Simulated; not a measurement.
A 9-atom cell of Rb2PdBr6 started from a crystallographic database at its r2SCAN geometry, run in a PAW code at 2 levels of theory. (Simulation; spin polarisation is off.)

The HSE06 input:
```yaml
crystal:
  lattice:
    - [0.0, 5.2425257569, 5.2425257569]
    - [5.2425257569, 0.0, 5.2425257569]
    - [5.2425257569, 5.2425257569, 0.0]
  atoms:
    - { symbol: Rb, position: [0.25, 0.25, 0.25] }
    - { symbol: Rb, position: [0.75, 0.75, 0.75] }
    - { symbol: Pd, position: [0.0, 0.0, 0.0] }
    - { symbol: Br, position: [0.7625190888, 0.2374809112, 0.2374809112] }
    - { symbol: Br, position: [0.2374809112, 0.7625190888, 0.2374809112] }
    - { symbol: Br, position: [0.2374809112, 0.7625190888, 0.7625190888] }
    - { symbol: Br, position: [0.7625190888, 0.2374809112, 0.7625190888] }
    - { symbol: Br, position: [0.2374809112, 0.2374809112, 0.7625190888] }
    - { symbol: Br, position: [0.7625190888, 0.7625190888, 0.2374809112] }
kpoints:
  mp_grid: { grid: [4, 4, 4] }
  band_path:
    path:
      - [0.0, 0.0, 0.0]
      - [0.5, 0.0, 0.5]
      - [0.625, 0.25, 0.625]
      - [0.375, 0.375, 0.75]
      - [0.5, 0.5, 0.5]
      - [0.5, 0.25, 0.75]
      - [0.0, 0.5, 0.5]
    npoints: 1
hamiltonian:
  xc: hse06
scf:
  occupations: { method: fixed }
  n_extra_bands: 6
output:
  forces: true
  stress: true
  eigenvalues: true
```

Main results, then, where recorded, the levels near the gap in eV from the Fermi energy (columns number the bands from 0), one row a point of the path (Γ, X, U, K, L, W, X):
```
Crystal: 9 atoms, lattice volume = 288.172 Å³
Symmetry: 48 space group operations
Space group: Fm-3m (ITA 225)
```
```
Basis set: ecut = 420 eV, 5601 PW (Γ)
k-points: 8 of 64
SCF 1 stopped early in 5 iterations: F = -30215.492905 eV  dr2 = 2.89e-6
Exchange kernel: α = 0.2500, screened, ω = 0.2079 Å⁻¹, Wigner–Seitz truncation, v(0) = 1046.9254 eV·Å³, q-mesh 4×4×4
SCF 2 stopped early in 7 iterations: F = -30234.370371 eV  dr2 = 2.28e-6
hybrid outer 1: dexx = +2.473e-2 eV, tail = 8.72e-5 eV
SCF 3 converged in 5 iterations: F = -30234.371852 eV  dr2 = 2.15e-9
hybrid outer 2: dexx = +1.627e-6 eV, tail = 6.16e-8 eV, Δε = 1.89e-3 eV, ΔF = 5.53e-3 eV/Å
SCF 4 converged in 2 iterations: F = -30234.371853 eV  dr2 = 5.08e-10
hybrid outer 3: dexx = +1.971e-9 eV, tail = 1.08e-9 eV, Δε = 1.62e-4 eV, ΔF = 1.61e-5 eV/Å
Free energy (F): -30234.371853 eV
Fermi energy:    2.305976 eV
--- Forces (eV/Å), atoms counted from 1 ---
  atom   1  Rb      0.00000      0.00000      0.00000
  atom   2  Rb      0.00000      0.00000      0.00000
  atom   3  Pd      0.00000      0.00000      0.00000
  atom   4  Br    -0.24810      0.00000      0.00000
  atom   5  Br      0.00000    -0.24810      0.00000
  atom   6  Br      0.24810      0.00000      0.00000
  atom   7  Br      0.00000      0.24810      0.00000
  atom   8  Br      0.00000      0.00000    -0.24810
  atom   9  Br      0.00000      0.00000      0.24810
--- Stress (GPa, compression-positive) ---
       -0.096143       0.000000       0.000000
        0.000000      -0.096143       0.000000
        0.000000       0.000000      -0.096143
  P = ⅓ Tr σ = -0.0961 GPa (-0.961 kbar)
```
```tsv
band_36	band_37	band_38	band_39	band_40	band_41
0.000	0.000	0.000	2.599	2.599	5.969
-0.526	-0.526	-0.024	1.431	2.585	8.090
-0.626	-0.480	-0.200	1.716	2.411	8.272
-0.626	-0.480	-0.200	1.716	2.411	8.272
-0.341	-0.341	-0.338	2.248	2.248	7.530
-0.684	-0.367	-0.367	1.779	2.336	8.531
-0.526	-0.526	-0.024	1.431	2.585	8.090
```

With HSE06 the valence top lies at Γ and the conduction bottom at X, 1.43 eV higher; the smallest vertical gap, at X, is 1.45 eV.

PBE0. Against the first input these blocks differ (the band path and keys that only write files left aside):
```yaml
hamiltonian:
  xc: pbe0
```

```
Basis set: ecut = 420 eV, 5601 PW (Γ)
k-points: 8 of 64
SCF 1 stopped early in 5 iterations: F = -30215.493831 eV  dr2 = 2.97e-6
Exchange kernel: α = 0.2500, full range, Wigner–Seitz truncation, v(0) = 24199.1398 eV·Å³, q-mesh 4×4×4
SCF 2 stopped early in 7 iterations: F = -30232.909670 eV  dr2 = 9.40e-6
hybrid outer 1: dexx = +3.862e-2 eV, tail = 1.27e-4 eV
SCF 3 converged in 6 iterations: F = -30232.911526 eV  dr2 = 1.01e-9
hybrid outer 2: dexx = +5.535e-6 eV, tail = 8.74e-8 eV, Δε = 3.11e-3 eV, ΔF = 8.87e-3 eV/Å
SCF 4 converged in 2 iterations: F = -30232.911528 eV  dr2 = 5.58e-10
hybrid outer 3: dexx = +3.268e-9 eV, tail = 1.23e-9 eV, Δε = 1.80e-4 eV, ΔF = 5.29e-5 eV/Å
Free energy (F): -30232.911528 eV
Fermi energy:    1.924931 eV
--- Forces (eV/Å), atoms counted from 1 ---
  atom   1  Rb      0.00000      0.00000      0.00000
  atom   2  Rb      0.00000      0.00000      0.00000
  atom   3  Pd      0.00000      0.00000      0.00000
  atom   4  Br    -0.25885      0.00000      0.00000
  atom   5  Br      0.00000    -0.25885      0.00000
  atom   6  Br      0.25885      0.00000      0.00000
  atom   7  Br      0.00000      0.25885      0.00000
  atom   8  Br      0.00000      0.00000    -0.25885
  atom   9  Br      0.00000      0.00000      0.25885
--- Stress (GPa, compression-positive) ---
       -0.153328       0.000000       0.000000
        0.000000      -0.153328       0.000000
        0.000000       0.000000      -0.153328
  P = ⅓ Tr σ = -0.1533 GPa (-1.533 kbar)
```
```tsv
band_36	band_37	band_38	band_39	band_40	band_41
0.000	0.000	0.000	3.331	3.331	6.675
-0.515	-0.515	-0.026	2.121	3.320	8.825
-0.639	-0.469	-0.204	2.415	3.139	9.009
-0.639	-0.469	-0.204	2.415	3.139	9.009
-0.344	-0.330	-0.330	2.968	2.968	8.257
-0.686	-0.374	-0.374	2.480	3.063	9.266
-0.515	-0.515	-0.026	2.121	3.320	8.825
```

The PBE0 gap is indirect, 2.12 eV (Γ to X), below the direct gap of 2.15 eV at X. The mean stress, -0.2 GPa, is small, and the program warns that its thresholds are loose for a hybrid's stress.

Totals of different functionals can't be compared.

The runs are scalar-relativistic, without spin-orbit coupling.

Wall-clock times with 9 atoms in the input: PBE band structure, 10 s on 2 threads; PBE relaxation, 15 s on 2 threads; r2SCAN relaxation, 36 s on 2 threads; HSE06 single point, 72 s on one NVIDIA H100 GPU, with 2 threads; PBE0 single point, 82 s on one NVIDIA H100 GPU, with 2 threads. They ran on 2 threads of AMD EPYC 7R13 (Zen 3), plus one NVIDIA H100 GPU for 2 of the runs. This isn't a like-for-like benchmark. The hosts were shared with other jobs. The program was a development build.
